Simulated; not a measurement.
# MgBr2 with an Mg vacancy, one structure, two calculations

Cell: a supercell of MgBr2 (CdI2 type, P-3m1) built from a Materials Project structure (computed, not necessarily an observed phase), with the ions relaxed around the defect (PBE).

Space group P-3m1 (No. 164); a = 11.5724, c = 12.8038 Å, γ = 120.00°.

| site | Wyckoff | site symmetry | x | y | z |
| --- | --- | --- | --- | --- | --- |
| Mg1 | 1b | -3m. | 0.0000 | 0.0000 | 0.5000 |
| Mg2 | 6g | .2. | 0.0000 | 0.3226 | 0.0000 |
| Mg3 | 6h | .2. | 0.0000 | 0.3327 | 0.5000 |
| Mg10 | 2d | 3m. | 0.3333 | 0.6667 | 0.9986 |
| Mg11 | 2d | 3m. | 0.3333 | 0.6667 | 0.5007 |
| Br18 | 6i | .m. | 0.1167 | 0.2334 | 0.1214 |
| Br19 | 6i | .m. | 0.1110 | 0.2220 | 0.6174 |
| Br20 | 6i | .m. | 0.1107 | 0.5554 | 0.1132 |
| Br21 | 6i | .m. | 0.1105 | 0.5552 | 0.6175 |
| Br24 | 6i | .m. | 0.4459 | 0.2229 | 0.1211 |
| Br25 | 6i | .m. | 0.4450 | 0.2225 | 0.6166 |

One atom of each set is listed.

First run. Computed with an electronic-structure code: DFT, PBE, plane waves and PAW, scalar-relativistic, 420 eV cutoff, Γ-centred 2×2×2 k-points, Fermi–Dirac smearing 0.01 eV, cell charge -2.

```
site  V_zz (10²¹ V/m²)     η
 Mg1              0.17  0.00
 Mg2              0.69  0.54
 Mg3              0.18  0.10
Mg10              0.15  0.00
Mg11              0.19  0.00
Br18            -17.64  0.19
Br19             -4.59  0.02
Br20             -3.73  0.90
Br21             -4.60  0.02
Br24              2.43  0.76
Br25             -4.81  0.00
```

Second run. The same atoms and settings, except that the functional is r2SCAN and the cutoff is 500 eV.

**Question.** What does the second run give?

**Answer.** 

```csv
site,V_zz,η,change of V_zz
Mg1,0.15,0.00,-0.02
Mg2,0.69,0.53,0.00
Mg3,0.16,0.10,-0.02
Mg10,0.13,0.00,-0.02
Mg11,0.16,0.00,-0.03
Br18,-16.74,0.18,+0.90
Br19,-4.41,0.03,+0.18
Br20,-3.46,0.98,+0.27
Br21,-4.39,0.02,+0.21
Br24,2.26,0.73,-0.17
Br25,-4.60,0.01,+0.21
```

The largest change of V_zz is on Br18, from -17.64 to -16.74. In per cent, |V_zz| changes by 0 on Mg, -7 to -4 on Br (all sites that start above 0.5).

The defect repeats with the cell of 53 atoms, so it feels its images: sites between two images don't show the values beside a lone defect, and zeros or small values of η there can come from the images' arrangement. Br and Mg carry a gradient in the pure host already, so the values there aren't the defect's effect alone. A uniform background compensates the cell's charge.

Timing: of two timed runs behind this (inputs of 53 atoms), the shorter took 58 s of wall time and the longer 78 s, on 4 threads of Intel Xeon 6975P-C (Granite Rapids). Launch command: `dft run input.yaml --threads 4 --pin off --max-ram 8192MiB --backend cpu --events-out ev --progress --plain --runs-dir out`. The machines were shared with other jobs. The program was a development build.
